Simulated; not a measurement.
# Mn3AlC: energy against volume, part 2 of 4

Aim, for Mn3AlC: follow energy and moments against volume.

DFT PBE, scalar-relativistic, plane waves, PAW. Earlier steps stand in the parts before.

## 5. V/V0 = 0.92, start: ferromagnetic

File input.yaml:

```yaml
crystal:
  lattice:
    - [3.8521787912, 0.0, 0.0]
    - [0.0, 3.8521787912, 0.0]
    - [0.0, 0.0, 3.8521787912]
  atoms:
    - { symbol: Mn, position: [0.0, 0.5, 0.5], spin: 4.0 }
    - { symbol: Mn, position: [0.5, 0.5, 0.0], spin: 4.0 }
    - { symbol: Mn, position: [0.5, 0.0, 0.5], spin: 4.0 }
    - { symbol: Al, position: [0.0, 0.0, 0.0] }
    - { symbol: C, position: [0.5, 0.5, 0.5] }
basis:
  ecutwfc: 420
kpoints:
  mp_grid: { grid: [10, 10, 10] }
hamiltonian:
  xc: pbe
scf:
  occupations: { method: gaussian, width: 0.1 }
  lower_state_search: "off"
output:
  forces: true
  stress: true
  eigenvalues: true
  populations: true
magnetization:
  spin_polarized: true
```

On the command line:

```
$ dft run input.yaml --threads 1 --pin off --max-ram 2560MiB --backend cpu --events-out ev --progress --plain --runs-dir out
```

The log of the run:

```text
[... 47 lines left out ...]
SCF 1 converged in 14 iterations: F = -12485.884385 eV  dr2 = 3.33e-8
SCF converged after 14 iterations
Magnetization: 4.1075 μB (28.0538 up, 23.9462 down)
Absolute magnetization: 4.6393 μB (∫|ρ↑−ρ↓|, with the PAW one-centre terms)
Spin contamination: 0.0632 ħ² per cell (⟨S²⟩ above its minimum at these occupations)
Per-site moments (μB) at R_I (Å): [(1.2520357553464485, 0.794511875685), (1.2520357553464494, 0.794511875685), (1.2520357553464496, 0.794511875685), (-0.08389491376463568, 1.1236094700602135), (-0.11347740791453795, 0.794511875685)]
Free energy (F): -12485.884385 eV
Harris-Foulkes:  -12485.884385 eV  (|F-HF|=3.12e-8)
Internal energy: -12485.864370 eV  (E = F + TS)
E sigma→0 (E₀):  -12485.874378 eV
Entropy (-TS):   -0.020014 eV (-4.003 meV/atom)
Fermi energy:    14.807344 eV
--- Per-component energies (eV) ---
  E_band       = -662.962835
  E_kinetic    = 1035.341826
  E_local      = -6585.262281  (includes V_loc(G=0)·N_el)
  E_nonlocal   = 753.628575
  E_hartree    = 2781.604476
  E_xc         = -432.884961
  E_vxc        = -530.643236  (∫ρ·V_xc dr)
  E_paw        = -4461.912014  (= ΣΔE_a)
  E_vpaw       = -899.254059  (= ΣTr[D̂ρ^β])
  E_aug_tail   = -0.000025  (compensation charges beyond the density's cutoff)
  E_ewald      = -5576.379967
  E_smearing   = -0.020014  (= −TS)
  E_closure    = -0.000000  (closes the sum)
  Σ components = -12485.884385   (vs F -12485.884385, Δ=0.00e0)
--- Forces (eV/Å), atoms counted from 1 ---
  atom   1  Mn     0.00000000     0.00000000     0.00000000
  atom   2  Mn     0.00000000    -0.00000000    -0.00000000
  atom   3  Mn     0.00000000    -0.00000000    -0.00000000
  atom   4  Al    -0.00000000    -0.00000000     0.00000000
  atom   5  C      0.00000000    -0.00000000     0.00000000
  max |Σ_I F_I| component: 2.57e-28 eV/Å
--- Stress (GPa, compression-positive) ---
       -8.241783      -0.000000       0.000000
        0.000000      -8.241783      -0.000000
        0.000000      -0.000000      -8.241783
  P = ⅓ Tr σ = -8.2418 GPa (-82.418 kbar)
--- Band table (eV; the first three rows and the last of 112) ---
  k-point 0 ↑: bands = ["-65.0822", "-65.0319", "-65.0319", "-33.9383", "-33.9383", "-33.9383", "-33.7806", "-33.7806", "-33.7806", "-33.7232", "-33.7232", "-33.7232", "1.5218", "7.1690", "11.5639", "11.5639", "11.5639", "11.6741", "11.6741", "11.8474", "11.8474", "11.8474", "13.7165", "13.7165", "13.7165", "14.1199", "14.1199", "15.2521", "15.3887", "15.3887", "15.3887", "18.1137", "18.1137", "18.1137", "18.6693", "20.9335", "20.9335", "26.3693", "26.8037"]
  k-point 1 ↑: bands = ["-65.0812", "-65.0330", "-65.0319", "-33.9355", "-33.9355", "-33.9334", "-33.7814", "-33.7814", "-33.7808", "-33.7286", "-33.7253", "-33.7253", "1.5933", "7.2279", "11.2335", "11.4265", "11.4265", "11.5933", "11.7497", "11.8663", "11.9072", "11.9072", "13.6807", "13.7487", "13.7487", "14.1217", "14.1376", "15.2013", "15.3888", "15.4428", "15.4428", "17.9399", "18.2285", "18.2285", "18.8722", "20.9334", "21.3005", "25.9217", "25.9217"]
  k-point 2 ↑: bands = ["-65.0780", "-65.0361", "-65.0319", "-33.9276", "-33.9276", "-33.9192", "-33.7840", "-33.7840", "-33.7814", "-33.7441", "-33.7306", "-33.7306", "1.7933", "7.3735", "10.4500", "11.1931", "11.1931", "11.6753", "11.7116", "11.9446", "11.9446", "11.9652", "13.5819", "13.8181", "13.8181", "13.9905", "14.1242", "15.0527", "15.3891", "15.6047", "15.6047", "17.9262", "18.5390", "18.5390", "19.0198", "20.9335", "22.2566", "24.7334", "24.7334"]
  k-point 55 ↓: bands = ["-63.4808", "-63.4808", "-63.4808", "-32.8769", "-32.5439", "-32.5439", "-32.1878", "-32.1878", "-32.1878", "-32.0028", "-32.0028", "-32.0028", "4.3030", "8.3136", "8.3136", "8.3136", "9.7095", "12.9043", "12.9043", "12.9043", "14.0002", "14.0002", "14.0002", "14.3283", "14.3283", "14.3283", "16.0131", "16.0131", "16.4872", "16.4872", "16.4872", "18.5313", "18.5313", "18.5313", "18.6810", "25.2297", "25.2297", "25.2297", "26.9960"]
--- Löwdin populations: 5 sites ---
  site symbol       q [e]    m [muB]
     0     Mn     14.4590     1.5054
     1     Mn     14.4590     1.5054
     2     Mn     14.4590     1.5054
     3     Al      3.5138    -0.2219
     4      C      4.7268    -0.1788
  spilling = 0.007354 (of n_electrons = 52.000000)
```

It took 13 s on 1 thread of INTEL XEON PLATINUM 8581C at 2.10GHz (Emerald Rapids), shared host; peak memory 0.5 GiB.

Read-out: -2497.1749 eV/atom at zero smearing, pressure -8.24 GPa and no gap on the mesh. Site moments in spheres: Mn +1.25 (×3), Al -0.08, C -0.11 μB; cell moment 4.11 μB.

## 6. V/V0 = 0.96, start: ferromagnetic

input.yaml, as its differences from that of step 5:

```diff
@@ -2,5 +2,5 @@
   lattice:
-    - [3.8521787912, 0.0, 0.0]
-    - [0.0, 3.8521787912, 0.0]
-    - [0.0, 0.0, 3.8521787912]
+    - [3.9072173527, 0.0, 0.0]
+    - [0.0, 3.9072173527, 0.0]
+    - [0.0, 0.0, 3.9072173527]
   atoms:
```

On the command line:

```
$ dft run input.yaml --threads 1 --pin off --max-ram 2560MiB --backend cpu --events-out ev --progress --plain --runs-dir out
```

The log of the run:

```text
Warning: RAYON_NUM_THREADS=1 ignored (pool sized by the plan → 1); use --threads N
[... 10 set-up lines as earlier in the session ...]
Crystal: 5 atoms, lattice volume = 59.649 Å³
Basis set: ecut = 420 eV, 1189 PW (Γ), exchange–correlation on 54×54×54 points (8 copies of the dense FFT grid, shifted against one another)
Bands: 39, of which v1, the nominal top of the filled ones, is band 26 counted from 1 (25 counted from 0)
[... 1 set-up line as earlier in the session ...]
Space group: Pm-3m (ITA 221), of the structure as read, at distance tolerance 3.9e-5 Å
Magnetic group: BNS 221.92 (UNI 1594), of the structure as read, at distance tolerance 3.9e-5 Å
k-points: 56 of 1000
[... 8 set-up lines as earlier in the session ...]
Starting moments: Σ|m| = 12 μB on 3 of 5 sites
[... 2 set-up lines as earlier in the session ...]
SCF iter   1: F=—  HF=-12485.696281 eV  |F-HF|=—  |Δ(HF+E_count)|=         —  Δρ=7.07e-2 (↑4.83e-2 ↓7.07e-2)  dr2=4.15e0  dr2_m=1.50e0  M=8.930 μB ∫|m|=9.618 μB  β_m=0.30  ethr=3.10e-3  ⟨swp⟩=6.2  Hψ=15361  notcnv=0
preconditioner: auto → Kerker (q_TF=auto, 2.667 Å⁻¹)  [metal: Δε(μ)=0.007 eV  Ē_g=8.318 eV  σ=0.100 eV  W_gap=0.04  n_scr=18 (ndim 8)  ℏωp=25.4 eV  f_vac=0.000  D(μ)=3.32/eV (n_scr^D=26)]
spin=Collinear: Kerker preconditioning applied to the charge; magnetization (m = ρ↑ − ρ↓) channel mixes plain (no charge-response kernel on spin).
SCF iter   2: F=—  HF=-12485.254789 eV  |F-HF|=—  |Δ(HF+E_count)|=   4.41e-1  Δρ=6.27e-2 (↑5.22e-2 ↓6.27e-2)  dr2=1.85e0  dr2_m=1.64e0  M=8.784 μB ∫|m|=9.564 μB  β_m=0.30  ethr=3.10e-3  ⟨swp⟩=2.1  Hψ=6259  notcnv=0  defer=411
Mixer restart at iter 2: flushing history
spin-set hold released at iteration 2 (the charge has settled, or the pull on large starting moments outlasts its swing): the magnetisation degrees of freedom join the quasi-Newton model from the next iteration; the mixer history was flushed
SCF iter   3: F=—  HF=-12485.256829 eV  |F-HF|=—  |Δ(HF+E_count)|=   2.04e-3  Δρ=5.05e-2 (↑4.52e-2 ↓5.05e-2)  dr2=8.76e-1  dr2_m=1.18e0  M=8.471 μB ∫|m|=9.302 μB  β_m=0.54  ethr=3.10e-3  ⟨swp⟩=2.0  Hψ=4926  notcnv=0  defer=411
SCF iter   4: F=—  HF=-12485.496492 eV  |F-HF|=—  |Δ(HF+E_count)|=   2.40e-1  Δρ=2.74e-2 (↑2.74e-2 ↓2.63e-2)  dr2=5.43e-2  dr2_m=3.87e-1  M=7.048 μB ∫|m|=8.082 μB  β_m=0.49  ethr=1.68e-3  ⟨swp⟩=2.1  Hψ=6238  notcnv=0  defer=419
SCF iter   5: F=—  HF=-12485.680541 eV  |F-HF|=—  |Δ(HF+E_count)|=   1.84e-1  Δρ=1.29e-2 (↑1.29e-2 ↓6.67e-3)  dr2=2.45e-2  dr2_m=4.95e-2  M=6.055 μB ∫|m|=7.040 μB  β_m=0.79  ethr=1.04e-4  ⟨swp⟩=2.1  Hψ=6979  notcnv=0  defer=427
SCF iter   6: F=—  HF=-12485.716986 eV  |F-HF|=—  |Δ(HF+E_count)|=   3.64e-2  Δρ=8.72e-3 (↑8.72e-3 ↓5.46e-3)  dr2=8.02e-2  dr2_m=4.32e-3  M=5.712 μB ∫|m|=6.567 μB  β_m=0.62  ethr=4.71e-5  ⟨swp⟩=2.4  Hψ=8339  notcnv=0  defer=437
SCF iter   7: F=—  HF=-12485.702401 eV  |F-HF|=—  |Δ(HF+E_count)|=   1.46e-2  Δρ=2.40e-3 (↑2.40e-3 ↓2.05e-3)  dr2=7.04e-4  dr2_m=2.48e-3  M=5.753 μB ∫|m|=6.605 μB  β_m=0.78  ethr=4.71e-5  ⟨swp⟩=2.0  Hψ=8241  notcnv=0  defer=437
SCF iter   8: F=—  HF=-12485.704897 eV  |F-HF|=—  |Δ(HF+E_count)|=   2.50e-3  Δρ=1.17e-3 (↑9.78e-4 ↓1.17e-3)  dr2=1.53e-4  dr2_m=5.93e-4  M=5.614 μB ∫|m|=6.424 μB  β_m=0.89  ethr=1.35e-6  ⟨swp⟩=2.4  Hψ=7442  notcnv=0  defer=437
SCF iter   9: F=—  HF=-12485.705785 eV  |F-HF|=—  |Δ(HF+E_count)|=   8.88e-4  Δρ=1.11e-3 (↑1.11e-3 ↓5.30e-4)  dr2=3.21e-4  dr2_m=3.43e-4  M=5.490 μB ∫|m|=6.273 μB  β_m=0.95  ethr=2.94e-7  ⟨swp⟩=2.5  Hψ=6897  notcnv=0  defer=437
SCF iter  10: F=—  HF=-12485.706298 eV  |F-HF|=—  |Δ(HF+E_count)|=   5.14e-4  Δρ=3.26e-4 (↑2.24e-4 ↓3.26e-4)  dr2=5.95e-5  dr2_m=2.40e-5  M=5.310 μB ∫|m|=6.063 μB  β_m=0.97  ethr=2.94e-7  ⟨swp⟩=2.5  Hψ=7404  notcnv=0  defer=437
SCF iter  11: F=—  HF=-12485.706369 eV  |F-HF|=—  |Δ(HF+E_count)|=   7.04e-5  Δρ=2.15e-4 (↑1.35e-4 ↓2.15e-4)  dr2=3.71e-6  dr2_m=1.57e-5  M=5.270 μB ∫|m|=6.019 μB  β_m=0.99  ethr=1.15e-7  ⟨swp⟩=2.5  Hψ=6516  notcnv=0  defer=437
SCF iter  12: F=—  HF=-12485.706436 eV  |F-HF|=—  |Δ(HF+E_count)|=   6.72e-5  Δρ=1.59e-4 (↑1.59e-4 ↓1.21e-4)  dr2=8.38e-7  dr2_m=1.05e-5  M=5.213 μB ∫|m|=5.954 μB  β_m=0.99  ethr=7.14e-9  ⟨swp⟩=3.0  Hψ=7695  notcnv=0  defer=437
SCF iter  13: F=—  HF=-12485.706483 eV  |F-HF|=—  |Δ(HF+E_count)|=   4.67e-5  Δρ=1.40e-4 (↑1.40e-4 ↓9.47e-5)  dr2=1.68e-6  dr2_m=7.26e-6  M=5.161 μB ∫|m|=5.895 μB  β_m=0.45  ethr=1.61e-9  ⟨swp⟩=3.2  Hψ=8238  notcnv=0  defer=437
SCF iter  14: F=—  HF=-12485.706519 eV  |F-HF|=—  |Δ(HF+E_count)|=   3.67e-5  Δρ=9.31e-5 (↑9.31e-5 ↓8.49e-5)  dr2=2.59e-7  dr2_m=4.18e-6  M=5.109 μB ∫|m|=5.835 μB  β_m=0.21  ethr=1.61e-9  ⟨swp⟩=3.3  Hψ=8569  notcnv=0  defer=437
SCF iter  15: F=—  HF=-12485.706549 eV  |F-HF|=—  |Δ(HF+E_count)|=   2.93e-5  Δρ=8.91e-5 (↑8.91e-5 ↓8.11e-5)  dr2=6.27e-7  dr2_m=3.76e-6  M=5.061 μB ∫|m|=5.781 μB  β_m=0.46  ethr=1.92e-10  ⟨swp⟩=11.0  Hψ=23705  notcnv=0
SCF iter  16: F=—  HF=-12485.706608 eV  |F-HF|=—  |Δ(HF+E_count)|=   5.91e-5  Δρ=8.58e-5 (↑8.58e-5 ↓7.19e-5)  dr2=7.14e-7  dr2_m=3.21e-6  M=4.946 μB ∫|m|=5.649 μB  β_m=0.95  ethr=4.99e-10  ⟨swp⟩=4.0  Hψ=11275  notcnv=0
SCF iter  17: F=—  HF=-12485.706629 eV  |F-HF|=—  |Δ(HF+E_count)|=   2.09e-5  Δρ=1.02e-4 (↑1.02e-4 ↓6.72e-5)  dr2=2.33e-6  dr2_m=3.08e-6  M=4.894 μB ∫|m|=5.591 μB  β_m=0.97  ethr=4.99e-10  ⟨swp⟩=3.6  Hψ=9676  notcnv=0
SCF iter  18: F=—  HF=-12485.706620 eV  |F-HF|=—  |Δ(HF+E_count)|=   8.46e-6  Δρ=7.19e-5 (↑7.19e-5 ↓5.39e-5)  dr2=6.82e-7  dr2_m=2.04e-6  M=4.925 μB ∫|m|=5.626 μB  β_m=0.52  ethr=4.99e-10  ⟨swp⟩=3.3  Hψ=8729  notcnv=0
SCF iter  19: F=—  HF=-12485.706638 eV  |F-HF|=—  |Δ(HF+E_count)|=   1.77e-5  Δρ=7.01e-5 (↑7.01e-5 ↓4.38e-5)  dr2=4.83e-7  dr2_m=1.55e-6  M=4.873 μB ∫|m|=5.567 μB  β_m=0.62  ethr=4.99e-10  ⟨swp⟩=3.6  Hψ=9581  notcnv=0
SCF iter  20: F=—  HF=-12485.706644 eV  |F-HF|=—  |Δ(HF+E_count)|=   6.03e-6  Δρ=1.12e-4 (↑1.12e-4 ↓4.52e-5)  dr2=1.63e-6  dr2_m=3.13e-6  M=4.795 μB ∫|m|=5.478 μB  β_m=0.93  ethr=4.99e-10  ⟨swp⟩=3.7  Hψ=10154  notcnv=0
SCF iter  21: F=—  HF=-12485.706636 eV  |F-HF|=—  |Δ(HF+E_count)|=   8.27e-6  Δρ=4.96e-5 (↑4.92e-5 ↓4.96e-5)  dr2=2.82e-7  dr2_m=1.19e-6  M=4.886 μB ∫|m|=5.582 μB  β_m=0.83  ethr=4.99e-10  ⟨swp⟩=3.7  Hψ=10529  notcnv=0
iter 22 did not close the SCF: its close was put off for a magnetic moment that had not settled (scf_convergence_deferred on its scf_iter line)
SCF iter  22: F=-12485.706648 eV  HF=-12485.706648 eV  |F-HF|=2.15e-10  |Δ(HF+E_count)|=   1.24e-5  Δρ=1.72e-5 (↑1.72e-5 ↓1.11e-5)  dr2=5.18e-8  dr2_m=8.67e-8  M=4.810 μB ∫|m|=5.495 μB  β_m=0.78  ethr=1.92e-10  ⟨swp⟩=6.1  Hψ=23564  notcnv=0
SCF iter  23: F=-12485.706648 eV  HF=-12485.706648 eV  |F-HF|=4.08e-9  |Δ(HF+E_count)|=   2.67e-7  Δρ=3.11e-6 (↑3.11e-6 ↓2.09e-6)  dr2=8.01e-9  dr2_m=1.21e-9  M=4.819 μB ∫|m|=5.506 μB  ethr=9.97e-11  ⟨swp⟩=3.5  Hψ=17871  notcnv=0
SCF 1 converged in 23 iterations: F = -12485.706648 eV  dr2 = 8.01e-9
SCF converged after 23 iterations
Magnetization: 4.8193 μB (28.4096 up, 23.5904 down)
Absolute magnetization: 5.5057 μB (∫|ρ↑−ρ↓|, with the PAW one-centre terms)
Spin contamination: 0.0948 ħ² per cell (⟨S²⟩ above its minimum at these occupations)
Per-site moments (μB) at R_I (Å): [(1.490089836361623, 0.8058635789943751), (1.4900898363616224, 0.8058635789943751), (1.490089836361623, 0.8058635789943751), (-0.10872073482452028, 1.1396632028363671), (-0.14124909378676373, 0.8058635789943751)]
Free energy (F): -12485.706648 eV
Harris-Foulkes:  -12485.706648 eV  (|F-HF|=4.08e-9)
Internal energy: -12485.676551 eV  (E = F + TS)
E sigma→0 (E₀):  -12485.691599 eV
Entropy (-TS):   -0.030098 eV (-6.020 meV/atom)
Fermi energy:    14.156417 eV
--- Per-component energies (eV) ---
  E_band       = -696.428109
  E_kinetic    = 1030.341503
  E_local      = -6706.732139  (includes V_loc(G=0)·N_el)
  E_nonlocal   = 755.898020
  E_hartree    = 2826.821362
  E_xc         = -430.719175
  E_vxc        = -527.731060  (∫ρ·V_xc dr)
  E_paw        = -4463.457157  (= ΣΔE_a)
  E_vpaw       = -901.840454  (= ΣTr[D̂ρ^β])
  E_aug_tail   = -0.000025  (compensation charges beyond the density's cutoff)
  E_ewald      = -5497.828941
  E_smearing   = -0.030098  (= −TS)
  E_closure    = -0.000000  (closes the sum)
  Σ components = -12485.706648   (vs F -12485.706648, Δ=0.00e0)
--- Forces (eV/Å), atoms counted from 1 ---
  atom   1  Mn     0.00000000    -0.00000000     0.00000000
  atom   2  Mn    -0.00000000    -0.00000000     0.00000000
  atom   3  Mn    -0.00000000    -0.00000000     0.00000000
  atom   4  Al    -0.00000000     0.00000000    -0.00000000
  atom   5  C      0.00000000    -0.00000000     0.00000000
  max |Σ_I F_I| component: 4.90e-29 eV/Å
--- Stress (GPa, compression-positive) ---
      -13.511198       0.000000       0.000000
        0.000000     -13.511198       0.000000
       -0.000000       0.000000     -13.511198
  P = ⅓ Tr σ = -13.5112 GPa (-135.112 kbar)
--- Band table (eV; the first three rows and the last of 112) ---
  k-point 0 ↑: bands = ["-65.8890", "-65.8477", "-65.8477", "-34.7193", "-34.7193", "-34.7193", "-34.6044", "-34.6044", "-34.6044", "-34.5380", "-34.5380", "-34.5380", "1.0706", "6.6414", "10.9315", "10.9315", "10.9315", "10.9939", "10.9939", "11.1897", "11.1897", "11.1897", "12.9476", "12.9476", "12.9476", "13.3144", "13.3144", "14.2958", "14.4925", "14.4925", "14.4925", "17.2845", "17.2845", "17.2845", "17.5611", "19.8769", "19.8769", "24.9155", "25.6706"]
  k-point 1 ↑: bands = ["-65.8882", "-65.8486", "-65.8477", "-34.7168", "-34.7168", "-34.7151", "-34.6051", "-34.6051", "-34.6046", "-34.5426", "-34.5399", "-34.5399", "1.1383", "6.6963", "10.5856", "10.7959", "10.7959", "10.9588", "11.0650", "11.1914", "11.2504", "11.2504", "12.9149", "12.9784", "12.9784", "13.3162", "13.3322", "14.2491", "14.4926", "14.5474", "14.5474", "17.0520", "17.3907", "17.3907", "17.7975", "19.8826", "20.2519", "24.8356", "24.8356"]
  k-point 2 ↑: bands = ["-65.8856", "-65.8511", "-65.8476", "-34.7097", "-34.7097", "-34.7027", "-34.6072", "-34.6072", "-34.6050", "-34.5560", "-34.5448", "-34.5448", "1.3273", "6.8302", "9.8363", "10.5692", "10.5692", "11.0351", "11.0465", "11.2674", "11.2883", "11.2883", "12.8245", "13.0432", "13.0432", "13.1844", "13.3191", "14.1124", "14.4929", "14.7115", "14.7115", "17.0012", "17.6776", "17.6776", "17.9377", "19.9003", "21.2111", "23.6911", "23.6911"]
  k-point 55 ↓: bands = ["-64.0085", "-64.0085", "-64.0085", "-33.3734", "-33.0866", "-33.0866", "-32.7022", "-32.7022", "-32.7022", "-32.5423", "-32.5423", "-32.5423", "3.6164", "7.8707", "7.8707", "7.8707", "9.1236", "12.2171", "12.2171", "12.2171", "13.4560", "13.4560", "13.4560", "13.8416", "13.8416", "13.8416", "15.3807", "15.3807", "15.8976", "15.8976", "15.8976", "17.7389", "17.7389", "17.7389", "17.7773", "24.1605", "24.1605", "24.1605", "25.8769"]
--- Löwdin populations: 5 sites ---
  site symbol       q [e]    m [muB]
     0     Mn     14.4363     1.7798
     1     Mn     14.4363     1.7798
     2     Mn     14.4363     1.7798
     3     Al      3.5483    -0.2788
     4      C      4.7571    -0.2233
  spilling = 0.007417 (of n_electrons = 52.000000)
```

It took 23 s on 1 thread of INTEL XEON PLATINUM 8581C at 2.10GHz (Emerald Rapids), shared host; peak memory 0.52 GiB.

This run gives -2497.1383 eV/atom at zero smearing, pressure -13.51 GPa and no gap on the mesh. Site moments in spheres: Mn +1.49 (×3), Al -0.11, C -0.14 μB; cell moment 4.82 μB.

(Continued in part 3 of 4.)
